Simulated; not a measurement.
# An interface of Pd on Si, part 1 of 2

Aim: for Si, relax bulk Pd, then strain Pd to the base's plane.

Program: an electronic-structure code. Level of theory: DFT PBE, scalar-relativistic, plane waves, PAW. These are calculated values, not measurements.

**Measured values to compare with.**

“Dislocation healing during hydrogen absorption and desorption in palladium”, 2022, arxiv:2204.14071 quotes, for a bulk crystal of Pd at 293.15 K: lattice constant a 3.8902 ± 0.0006 Å.

The runs below are set against these values where they give the same quantity.

## 1. Starting point

The structure is cubic, space group Fd-3m (No. 227). The conventional cell has a = 5.470 Å, b = 5.470 Å, c = 5.470 Å, α = 90.00°, β = 90.00°, γ = 90.00°. Si (site symmetry -43m) is surrounded by 4 Si at 2.37 Å.

As a file:

```xyz
2
Lattice="0.0000 2.7350 2.7350 2.7350 0.0000 2.7350 2.7350 2.7350 0.0000" Properties=species:S:1:pos:R:3 pbc="T T T"
Si    4.1026    4.1026    4.1026
Si    2.7350    2.7350    2.7350
```

It goes back to an entry of the Materials Project.

This cell was relaxed beforehand with the same method: volume 20.46 Å³/atom, gap on the mesh 0.65 eV.

## 2. The film's bulk: Pd

It takes space group Fm-3m (No. 225, cubic). The conventional cell has a = 3.917 Å, b = 3.917 Å, c = 3.917 Å, α = 90.00°, β = 90.00°, γ = 90.00°. Pd (site symmetry m-3m) has 12 Pd at 2.77 Å as nearest neighbours.

## 3. Probe: one point at the start (Pd)

Contents of input.yaml:

```yaml
crystal:
  lattice:
    - [0.0, 1.95865079, 1.95865079]
    - [1.95865079, 0.0, 1.95865079]
    - [1.95865079, 1.95865079, 0.0]
  atoms:
    - { symbol: Pd, position: [0.0, 0.0, 0.0] }
basis:
  ecutwfc: 420
kpoints:
  mp_grid: { grid: [8, 8, 8] }
hamiltonian:
  xc: pbe
scf:
  occupations: { method: gaussian, width: 0.1 }
output:
  forces: true
  stress: true
  eigenvalues: true
```

On the command line:

```console
$ dft run input.yaml --threads 4 --pin off --max-ram 8192MiB --backend cpu --events-out ev --progress --plain --runs-dir out
```

Standard output (excerpt; [...] marks lines left out):

```text
Warning: RAYON_NUM_THREADS=4 ignored (pool sized by the plan → 4); use --threads N
[...]
Pseudopotentials: kind: paw
Pseudopotential: Pd, paw, valence charge 18, recommended cutoff 420 eV (normal), Pd.paw
Functional definition: PBE
[...]
Crystal: 1 atoms, lattice volume = 15.028 Å³
Basis set: ecut = 420 eV, 283 PW (Γ), exchange–correlation on 40×40×40 points (8 copies of the dense FFT grid, shifted against one another)
Bands: 13, of which v1, the nominal top of the filled ones, is band 9 counted from 1 (8 counted from 0)
Symmetry: 48 space group operations
Space group: Fm-3m (ITA 225), of the structure as read, at distance tolerance 2.5e-5 Å
k-points: 29 of 512
[...]
SCF iter   1: F=—  HF=-6972.832220 eV  |F-HF|=—  |Δ(HF+E_count)|=         —  Δρ=6.47e-3  dr2=5.91e-3  ethr=1.77e-3  ⟨swp⟩=4.9  Hψ=2161  notcnv=0
[...]
SCF iter   6: F=-6972.830890 eV  HF=-6972.830890 eV  |F-HF|=4.27e-11  |Δ(HF+E_count)|=  6.46e-11  Δρ=6.97e-7  dr2=6.51e-11  ethr=4.62e-12  ⟨swp⟩=1.1  Hψ=1136  notcnv=0
[...]
SCF converged after 6 iterations
Free energy (F): -6972.830890 eV
[...]
E sigma→0 (E₀):  -6972.825138 eV
Entropy (-TS):   -0.011503 eV (-11.503 meV/atom)
Fermi energy:    19.430392 eV
[...]
--- Forces (eV/Å), atoms counted from 1 ---
  atom   1  Pd    -0.00000000     0.00000000     0.00000000
[...]
--- Stress (GPa, compression-positive) ---
        4.243575       0.000000       0.000000
        0.000000       4.243575      -0.000000
        0.000000       0.000000       4.243575
  P = ⅓ Tr σ = 4.2436 GPa (42.436 kbar)
--- Band table (eV; the first three rows and the last of 29) ---
  k-point 0: bands = ["-64.6898", "-30.2081", "-30.2081", "-30.2081", "12.3172", "16.6027", "16.6027", "16.6027", "18.1644", "18.1644", "36.3451", "40.9454", "40.9454"]
[...]
```

It took 0.28 s on 4 threads of Arm Neoverse V1, shared host; peak memory 0.25 GiB.

The probe gives pressure 4.2 GPa, largest force 0.00 eV/Å, gap on this mesh none (metal). The gap decides the next run's mesh: 18×18×18 points.

## 4. The relaxation (Pd)

input.yaml: that of step 3 with these lines changed.

```diff
@@ -10,3 +10,3 @@
 kpoints:
-  mp_grid: { grid: [8, 8, 8] }
+  mp_grid: { grid: [18, 18, 18] }
 hamiltonian:
@@ -19 +19,6 @@
   eigenvalues: true
+relax:
+  adjacent_minimum: "off"
+  f_tol: 0.005
+  max_steps: 80
+  cell: { stress_tol: 0.05 }
```

On the command line:

```console
$ dft run input.yaml --threads 4 --pin off --max-ram 8192MiB --backend cpu --events-out ev --progress --plain --runs-dir out
```

Standard output:

```text
Warning: RAYON_NUM_THREADS=4 ignored (pool sized by the plan → 4); use --threads N
Engine: dft, aarch64-unknown-linux-gnu
Pseudopotentials: kind: paw
Pseudopotential: Pd, paw, valence charge 18, recommended cutoff 420 eV (normal), Pd.paw
Functional definition: PBE
  parameter kappa = 0.804
  parameter beta = 0.06672455060314922
  exchange = pbe_x(kappa = kappa, mu = beta*pi^2/3)
  correlation = pbe_c(beta = beta)
Crystal: 1 atoms, lattice volume = 15.028 Å³
Basis set: ecut = 420 eV, 283 PW (Γ), exchange–correlation on 40×40×40 points (8 copies of the dense FFT grid, shifted against one another)
Bands: 13, of which v1, the nominal top of the filled ones, is band 9 counted from 1 (8 counted from 0)
Symmetry: 48 space group operations
Space group: Fm-3m (ITA 225), of the structure as read, at distance tolerance 2.5e-5 Å
k-points: 195 of 5832
Non-local potential: Pd, projectors of the file, l = 0: 2, l = 1: 2, l = 2: 2, l = 3: 1
PAW form: soft (Blöchl's): semilocal exchange-correlation on the pseudo side does not see the compensation charge
PAW one-centre angular grid: Pd, 590 points (default); XC on 64 Gauss nodes
Initial density: superposition of atomic densities (neutral atoms: chi_scale 0, normalization atom), corrected by the library's trained network
Initial wavefunctions: pseudopotential atomic-orbital guess
Functional: x = pbe(κ = 0.804, μ = 0.2195149727645171), c = pbe(β = 0.06672455060314922)
SCF iter   1: F=—  HF=-6972.854933 eV  |F-HF|=—  |Δ(HF+E_count)|=         —  Δρ=4.51e-3  dr2=1.42e-3  ethr=1.77e-3  ⟨swp⟩=5.0  Hψ=14679  notcnv=0
preconditioner: auto → none  [metal: Δε(μ)=0.004 eV  Ē_g=14.048 eV  σ=0.100 eV  W_gap=0.02  n_scr=8 (ndim 8)  ℏωp=30.3 eV  f_vac=0.000  D(μ)=2.38/eV (n_scr^D=50)  sad-step TF]
SCF iter   2: F=—  HF=-6972.854692 eV  |F-HF|=—  |Δ(HF+E_count)|=   2.41e-4  Δρ=2.11e-3  dr2=1.81e-4  ethr=7.91e-6  ⟨swp⟩=1.1  Hψ=4130  notcnv=0
SCF iter   3: F=—  HF=-6972.854782 eV  |F-HF|=—  |Δ(HF+E_count)|=   9.06e-5  Δρ=5.76e-4  dr2=3.05e-5  ethr=1.00e-6  ⟨swp⟩=1.0  Hψ=2535  notcnv=0
SCF iter   4: F=—  HF=-6972.854785 eV  |F-HF|=—  |Δ(HF+E_count)|=   2.35e-6  Δρ=7.48e-5  dr2=2.81e-7  ethr=1.70e-7  ⟨swp⟩=2.1  Hψ=3361  notcnv=0
iter 5 did not close the SCF: its close was put off for the readings that it lacked (scf_convergence_deferred on its scf_iter line)
SCF iter   5: F=-6972.854785 eV  HF=-6972.854785 eV  |F-HF|=7.69e-9  |Δ(HF+E_count)|=   2.59e-7  Δρ=1.46e-5  dr2=1.71e-8  ethr=1.56e-9  ⟨swp⟩=2.7  Hψ=4383  notcnv=0
SCF iter   6: F=-6972.854785 eV  HF=-6972.854785 eV  |F-HF|=4.45e-10  |Δ(HF+E_count)|=   3.84e-9  Δρ=3.37e-6  dr2=9.41e-10  ethr=9.51e-11  ⟨swp⟩=2.0  Hψ=7604  notcnv=0
SCF 1 converged in 6 iterations: F = -6972.854785 eV  dr2 = 9.41e-10
relax step   1: F+E_penalty+E_count = -6972.85478491 eV  Δ(F+E_penalty+E_count) = +0.000e0 eV  max|allowed force component| = 0.000e0 eV/Å  Δτ_max = 0.0000 Å  P = +3.369 GPa  Ω = 15.028 Å³  (6 SCF iters, dr2 threshold 1.00e-7 eV, accepted)
Crystal: 1 atoms, lattice volume = 15.523 Å³
Basis set: ecut = 420 eV, 307 PW (Γ), exchange–correlation on 40×40×40 points (8 copies of the dense FFT grid, shifted against one another)
Initial density: handed on by an earlier stage of this run
Initial wavefunctions: those handed on with the density
iter 1 solved again at ethr=6.81e-6 eV; its pass at ethr=3.10e-3 eV (dr2=1.23e-3 eV) is discarded
SCF iter   1: F=—  HF=-6972.856442 eV  |F-HF|=—  |Δ(HF+E_count)|=         —  Δρ=3.20e-3  dr2=1.51e-3  ethr=6.81e-6  ⟨swp⟩=1.5  Hψ=17167  notcnv=0
preconditioner: auto → none  [metal: Δε(μ)=0.007 eV  Ē_g=13.739 eV  σ=0.100 eV  W_gap=0.04  n_scr=8 (ndim 8)  ℏωp=29.8 eV  f_vac=0.000  D(μ)=2.48/eV (n_scr^D=50)]
SCF iter   2: F=—  HF=-6972.856221 eV  |F-HF|=—  |Δ(HF+E_count)|=   2.21e-4  Δρ=2.03e-3  dr2=3.06e-4  ethr=6.81e-6  ⟨swp⟩=2.0  Hψ=3480  notcnv=0
SCF iter   3: F=—  HF=-6972.856150 eV  |F-HF|=—  |Δ(HF+E_count)|=   7.09e-5  Δρ=7.56e-4  dr2=4.66e-5  ethr=1.70e-6  ⟨swp⟩=2.2  Hψ=3664  notcnv=0
SCF iter   4: F=—  HF=-6972.856149 eV  |F-HF|=—  |Δ(HF+E_count)|=   8.18e-7  Δρ=1.68e-4  dr2=2.15e-6  ethr=2.59e-7  ⟨swp⟩=1.0  Hψ=2535  notcnv=0
SCF iter   5: F=-6972.856149 eV  HF=-6972.856149 eV  |F-HF|=6.56e-9  |Δ(HF+E_count)|=   3.32e-7  Δρ=1.93e-5  dr2=2.34e-8  ethr=5.56e-10  ⟨swp⟩=2.4  Hψ=9290  notcnv=0
SCF 2 converged in 5 iterations: F = -6972.856149 eV  dr2 = 2.34e-8
relax step   2: F+E_penalty+E_count = -6972.85614937 eV  Δ(F+E_penalty+E_count) = -1.364e-3 eV  max|allowed force component| = 0.000e0 eV/Å  Δτ_max = 0.0000 Å  P = -2.165 GPa  Ω = 15.523 Å³  energy of the carried Pulay correction = -1.973e-4 eV  (5 SCF iters, dr2 threshold 1.00e-7 eV, accepted)
Crystal: 1 atoms, lattice volume = 15.326 Å³
iter 1 solved again at ethr=1.16e-6 eV; its pass at ethr=3.10e-3 eV (dr2=2.09e-4 eV) is discarded
SCF iter   1: F=—  HF=-6972.857685 eV  |F-HF|=—  |Δ(HF+E_count)|=         —  Δρ=1.27e-3  dr2=2.38e-4  ethr=1.16e-6  ⟨swp⟩=2.1  Hψ=17031  notcnv=0
preconditioner: auto → none  [metal: Δε(μ)=0.008 eV  Ē_g=13.849 eV  σ=0.100 eV  W_gap=0.04  n_scr=8 (ndim 8)  ℏωp=30.0 eV  f_vac=0.000  D(μ)=2.44/eV (n_scr^D=50)]
SCF iter   2: F=—  HF=-6972.857650 eV  |F-HF|=—  |Δ(HF+E_count)|=   3.52e-5  Δρ=7.98e-4  dr2=4.72e-5  ethr=1.16e-6  ⟨swp⟩=2.0  Hψ=3483  notcnv=0
SCF iter   3: F=—  HF=-6972.857638 eV  |F-HF|=—  |Δ(HF+E_count)|=   1.22e-5  Δρ=2.96e-4  dr2=6.76e-6  ethr=2.62e-7  ⟨swp⟩=2.3  Hψ=3733  notcnv=0
SCF iter   4: F=—  HF=-6972.857638 eV  |F-HF|=—  |Δ(HF+E_count)|=   4.69e-8  Δρ=5.82e-5  dr2=2.45e-7  ethr=3.76e-8  ⟨swp⟩=1.0  Hψ=2535  notcnv=0
SCF iter   5: F=-6972.857638 eV  HF=-6972.857638 eV  |F-HF|=7.24e-10  |Δ(HF+E_count)|=   4.06e-8  Δρ=6.04e-6  dr2=2.08e-9  ethr=5.56e-10  ⟨swp⟩=3.4  Hψ=6978  notcnv=0
SCF 3 converged in 5 iterations: F = -6972.857638 eV  dr2 = 2.08e-9
relax step   3: F+E_penalty+E_count = -6972.85763768 eV  Δ(F+E_penalty+E_count) = -1.488e-3 eV  max|allowed force component| = 0.000e0 eV/Å  Δτ_max = 0.0000 Å  P = -0.095 GPa  Ω = 15.326 Å³  energy of the carried Pulay correction = -1.194e-4 eV  (5 SCF iters, dr2 threshold 1.00e-7 eV, accepted)
Crystal: 1 atoms, lattice volume = 15.317 Å³
iter 1 solved again at ethr=2.23e-9 eV; its pass at ethr=3.10e-3 eV (dr2=4.01e-7 eV) is discarded
SCF iter   1: F=—  HF=-6972.857643 eV  |F-HF|=—  |Δ(HF+E_count)|=         —  Δρ=5.91e-5  dr2=4.85e-7  ethr=2.23e-9  ⟨swp⟩=2.0  Hψ=16346  notcnv=0
preconditioner: auto → none  [metal: Δε(μ)=0.007 eV  Ē_g=13.860 eV  σ=0.100 eV  W_gap=0.04  n_scr=8 (ndim 8)  ℏωp=30.0 eV  f_vac=0.000  D(μ)=2.44/eV (n_scr^D=50)]
SCF iter   2: F=—  HF=-6972.857644 eV  |F-HF|=—  |Δ(HF+E_count)|=   2.84e-7  Δρ=3.71e-5  dr2=9.51e-8  ethr=2.23e-9  ⟨swp⟩=2.0  Hψ=3478  notcnv=0
SCF iter   3: F=-6972.857644 eV  HF=-6972.857644 eV  |F-HF|=1.33e-9  |Δ(HF+E_count)|=   1.91e-8  Δρ=1.42e-5  dr2=1.66e-8  ethr=1.25e-10  ⟨swp⟩=4.0  Hψ=7828  notcnv=0
SCF 4 converged in 3 iterations: F = -6972.857644 eV  dr2 = 1.66e-8
relax step   4: F+E_penalty+E_count = -6972.85764366 eV  Δ(F+E_penalty+E_count) = -5.979e-6 eV  max|allowed force component| = 0.000e0 eV/Å  Δτ_max = 0.0000 Å  P = -0.001 GPa  Ω = 15.317 Å³  energy of the carried Pulay correction = -1.160e-4 eV  (3 SCF iters, dr2 threshold 2.26e-8 eV, accepted)
Initial wavefunctions: pseudopotential atomic-orbital guess (no wavefunctions were taken with the density)
iter 1 solved again at ethr=1.26e-8 eV; its pass at ethr=3.10e-3 eV (dr2=2.27e-6 eV) is discarded
SCF iter   1: F=—  HF=-6972.857737 eV  |F-HF|=—  |Δ(HF+E_count)|=         —  Δρ=1.75e-4  dr2=1.44e-7  ethr=1.26e-8  ⟨swp⟩=2.6  Hψ=20684  notcnv=0
SCF iter   2: F=—  HF=-6972.857748 eV  |F-HF|=—  |Δ(HF+E_count)|=   1.01e-5  Δρ=8.78e-5  dr2=4.24e-8  ethr=8.00e-10  ⟨swp⟩=2.5  Hψ=3774  notcnv=0
SCF iter   3: F=—  HF=-6972.857751 eV  |F-HF|=—  |Δ(HF+E_count)|=   3.11e-6  Δρ=2.43e-5  dr2=2.98e-8  ethr=2.35e-10  ⟨swp⟩=2.0  Hψ=3520  notcnv=0
SCF iter   4: F=—  HF=-6972.857751 eV  |F-HF|=—  |Δ(HF+E_count)|=   1.67e-7  Δρ=2.05e-6  dr2=1.15e-10  ethr=1.66e-10  ⟨swp⟩=2.1  Hψ=3522  notcnv=0
SCF iter   5: F=-6972.857751 eV  HF=-6972.857751 eV  |F-HF|=9.09e-13  |Δ(HF+E_count)|=   1.20e-9  Δρ=6.55e-8  dr2=1.78e-13  ethr=1.00e-12  ⟨swp⟩=3.8  Hψ=10672  notcnv=0
SCF 5 converged in 5 iterations: F = -6972.857751 eV  dr2 = 1.78e-13
relax step   5: F+E_penalty+E_count = -6972.85775081 eV  Δ(F+E_penalty+E_count) = -1.072e-4 eV  max|allowed force component| = 0.000e0 eV/Å  Δτ_max = 0.0000 Å  P = -0.014 GPa  Ω = 15.317 Å³  stress off target by 1.36e-2 GPa  SCF on the basis re-selected at this cell (its energy is not comparable with the rows above)  (5 SCF iters)
basis re-selected at this cell: Δ(F+E_penalty+E_count) = -1.072e-4 eV, ΔP = -0.013 GPa vs the last step (what re-selecting the basis moved, of the pressure what is left beyond the Pulay correction that the steps carried, after the strain that the cell walked since its last selection, with what the two solves' SCF thresholds leave and, on support functions, any second-order correction that the steps lacked; it is no measure of the basis error at this ecutwfc). This SCF's stress stands 1.36e-2 GPa from its target on what of the cell is left free (relax.cell.stress_tol is 5.00e-2 GPa) and its largest allowed force component is 0.00e0 eV/Å (relax.f_tol is 5.00e-3 eV/Å): within both
SCF converged after 5 iterations
Free energy (F): -6972.857751 eV
Harris-Foulkes:  -6972.857751 eV  (|F-HF|=9.09e-13)
Internal energy: -6972.845543 eV  (E = F + TS)
E sigma→0 (E₀):  -6972.851647 eV
Entropy (-TS):   -0.012208 eV (-12.208 meV/atom)
Fermi energy:    18.828549 eV
--- Per-component energies (eV) ---
  E_band       = -151.779836
  E_kinetic    = 513.130404
  E_local      = -1801.610418  (includes V_loc(G=0)·N_el)
  E_nonlocal   = 217.195339
  E_hartree    = 730.105634
  E_xc         = -168.480528
  E_vxc        = -211.359555  (∫ρ·V_xc dr)
  E_paw        = -3750.191408  (= ΣΔE_a)
  E_vpaw       = -329.347086  (= ΣTr[D̂ρ^β])
  E_aug_tail   = 0.000199  (compensation charges beyond the density's cutoff)
  E_ewald      = -2712.994764
  E_smearing   = -0.012208  (= −TS)
  E_closure    = 0.000000  (closes the sum)
  Σ components = -6972.857751   (vs F -6972.857751, Δ=0.00e0)
--- Forces (eV/Å), atoms counted from 1 ---
  atom   1  Pd    -0.00000000     0.00000000    -0.00000000
  max |Σ_I F_I| component: 3.70e-32 eV/Å
--- Stress (GPa, compression-positive) ---
       -0.013646      -0.000000      -0.000000
       -0.000000      -0.013646      -0.000000
       -0.000000      -0.000000      -0.013646
  P = ⅓ Tr σ = -0.0136 GPa (-0.136 kbar)
--- Band table (eV; the first three rows and the last of 195) ---
  k-point 0: bands = ["-65.1826", "-30.7101", "-30.7101", "-30.7101", "11.9639", "16.1550", "16.1550", "16.1550", "17.6711", "17.6711", "35.8304", "40.3394", "40.3394"]
  k-point 1: bands = ["-65.1812", "-30.7211", "-30.7117", "-30.7117", "12.0730", "16.1175", "16.1922", "16.1922", "17.6535", "17.6535", "35.9398", "39.6140", "40.4576"]
  k-point 2: bands = ["-65.1773", "-30.7527", "-30.7162", "-30.7162", "12.3888", "16.0238", "16.2892", "16.2892", "17.6168", "17.6168", "36.1652", "38.1331", "40.7954"]
  k-point 194: bands = ["-65.1217", "-30.9655", "-30.9300", "-30.8473", "14.7151", "15.3090", "16.0133", "17.6378", "19.1022", "26.7921", "28.2456", "28.8778", "30.1814"]
--- Relaxed structure (4 steps of the walk, 4 accepted, 1 SCFs on fresh bases) ---
  F+E_penalty+E_count = -6972.85775081 eV   max|allowed force component| = 0.000e0 eV/Å   (the final SCF, on the basis selected at the relaxed cell)
  cell:  # Å, volume = 15.3170 Å³
    - [-6.373195796921565e-34, 1.9711248746644523, 1.9711248746644523]
    - [1.9711248746644523, -3.3318956219842544e-34, 1.9711248746644523]
    - [1.9711248746644523, 1.9711248746644523, 2.5636090540505938e-34]
  atoms:
    - { symbol: Pd, position: [0.0, 0.0, 0.0] }
```

Wall time 3.4 s (4 threads of Arm Neoverse V1, shared host); peak memory 0.32 GiB.

Relaxation path:

| step | E - E(step 1) (eV/cell) | largest force component (eV/Å) | pressure (GPa) | volume (Å³) |
| --- | --- | --- | --- | --- |
| 1 | 0.0000 | 0.0000 | 3.37 | 15.03 |
| 2 | -0.0014 | 0.0000 | -2.16 | 15.52 |
| 3 | -0.0029 | 0.0000 | -0.09 | 15.33 |
| 4 | -0.0029 | 0.0000 | 0.00 | 15.32 |
| 5 | -0.0030 | 0.0000 | -0.01 | 15.32 |

Step 1 is the start. Step 5 repeats the geometry before it on a plane-wave basis chosen anew for that cell, so its energy need not be comparable with the rows above.

Lengths and angles in the start's conventional setting:

|  | before | after | change |
| --- | --- | --- | --- |
| a (Å) | 3.917 | 3.942 | +0.6 % |
| b (Å) | 3.917 | 3.942 | +0.6 % |
| c (Å) | 3.917 | 3.942 | +0.6 % |
| volume (Å³/atom) | 15.03 | 15.32 | +1.9 % |
| shortest distance (Å) | 2.770 | 2.788 | +0.6 % |
| space group (0.01 Å) | Fm-3m | Fm-3m | same |

Forces and stress were held to the start's 48 operations: a distortion of lower symmetry was not tested.

(Continued in part 2 of 2.)
